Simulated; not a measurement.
Level of theory: DFT PBEsol, scalar-relativistic, plane waves, PAW.

Plane waves to 420 eV, a k mesh through Γ of 9×9×4 on the computed 3-atom cell and Gaussian smearing (0.02 eV); no spin polarisation.

```
Ge I
1.0
     4.13000    0.00000    0.00000
    -2.06500    3.57668    0.00000
     0.00000    0.00000    6.79000
Ge I
1 2
Direct
  0.01258 0.02516 0.00000
  0.33333 0.66667 0.25000
  0.66667 0.33333 0.75000
```

(1) Is this geometry at equilibrium? Which atom feels the largest force?

(2) Give all forces and the stress.

  The cell holds layers, and where no dispersion correction was added their binding is poorly described.

Results:

(1) It isn't. Atom 2 (I) feels (0.00, 0.10, 0.30) eV/Å, 0.318 eV/Å in size.

(2)
| atom | Fx | Fy | Fz |
| --- | --- | --- | --- |
| Ge1 | 0.000 | -0.182 | -0.002 |
| I2 | 0.000 | 0.100 | 0.302 |
| I3 | 0.000 | 0.082 | -0.300 |
Stress (GPa, compression positive):
```
1.83 0.00 0.00
0.00 1.91 0.05
0.00 0.05 1.84
```

Run time: the PBEsol single point behind this (3 atoms in its input) needed 18 s of wall time on one thread (processor not recorded). The program was a development build.
